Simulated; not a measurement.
# GdIn: equation of state

One table from this session's results is given with a row withheld; the runs are named, their logs left out.

Program: an electronic-structure code. Level of theory: DFT PBEsol, scalar-relativistic. These are calculated values, not measurements.

**The starting structure**

It takes space group P4/mmm (No. 123, tetragonal). Conventional cell: a = 3.838 Å, b = 3.838 Å, c = 3.712 Å, α = 90.00°, β = 90.00°, γ = 90.00°. Gd (site symmetry 4/mmm) has 8 In at 3.29 Å and 6 Gd at 3.71 to 3.84 Å as nearest neighbours. In (site symmetry 4/mmm) has 8 Gd at 3.29 Å and 6 In at 3.71 to 3.84 Å as nearest neighbours.

Coordinates:

```
Gd In
1.0
     3.83809    0.00000    0.00000
     0.00000    3.83809    0.00000
     0.00000    0.00000    3.71191
Gd In
1 1
Direct
  0.00000 0.00000 0.00000
  0.50000 0.50000 0.50000
```

Structure from a Materials Project entry, not relaxed further.

Atoms are numbered in the order of the input: Gd1, In2.

The first run:

Input file input.yaml:

```yaml
crystal:
  lattice:
    - [3.7604082666, 0.0, 0.0]
    - [0.0, 3.7604082666, 0.0]
    - [0.0, 0.0, 3.6367796421]
  atoms:
    - { symbol: Gd, position: [0.0, 0.0, 0.0], spin: 7.0 }
    - { symbol: In, position: [0.5, 0.5, 0.5] }
magnetization:
  spin_polarized: true
kpoints:
  mp_grid: { grid: [9, 9, 9] }
scf:
  occupations: { method: fermi_dirac, width: 0.05 }
hamiltonian:
  xc: pbesol
  pseudopotentials: { kind: all_electron, lapw: { basis_error: 0.00025 } }
output:
  forces: true
  stress: true
  eigenvalues: true
```

Command:

```
$ dft run input.yaml --threads 1 --pin off --max-ram 3072MiB --backend cpu --events-out ev --progress --plain --runs-dir out
```

Among the steps run: Volume × 0.9405, LAPW; Volume × 0.9405, PAW; Volume × 0.9405, crystal datasets; Volume × 0.98, LAPW; Volume × 0.98, PAW; Volume × 1.02, LAPW; Volume × 1.02, PAW; Volume × 1.06, LAPW; Volume × 1.06, PAW; Volume × 1.06, crystal datasets.

One table of the session follows, with a row left open; its other results are not shown here.

It belongs to the step «The equation of state». 

```
          method  volume (Å³/atom)  pressure (GPa)  moment Gd1 (μB)
            LAPW            25.713               ?                ?
            LAPW            26.793           -1.17             7.12
            LAPW            27.340           -2.21             7.13
            LAPW            27.887           -3.14             7.13
            LAPW            28.980           -4.70             7.12
             PAW            25.713            1.23             7.05
             PAW            26.793           -1.17             7.06
             PAW            27.340           -2.21             7.06
             PAW            27.887           -3.15             7.06
             PAW            28.980           -4.71             7.06
crystal datasets            25.713            1.24             7.05
crystal datasets            27.340           -2.21             7.06
crystal datasets            28.980           -4.70             7.06
```

Q: Estimate the row for LAPW, 25.713 from the others.

As computed: pressure (GPa): 1.24; moment Gd1 (μB): 7.12.

Limits of these values: Shape and positions are held, so a fully relaxed modulus can be lower. No U acts on the open f shell, so these are results of the method and may differ from the real material's. Warnings in the runs' records: gradients without spin orbit, crystal datasets made.

Run times: 13 timed runs behind this (inputs of 2 atoms) took 19 s to 1.9 min of wall time each (median 63 s), on one thread (processor not recorded). The program was a development build.
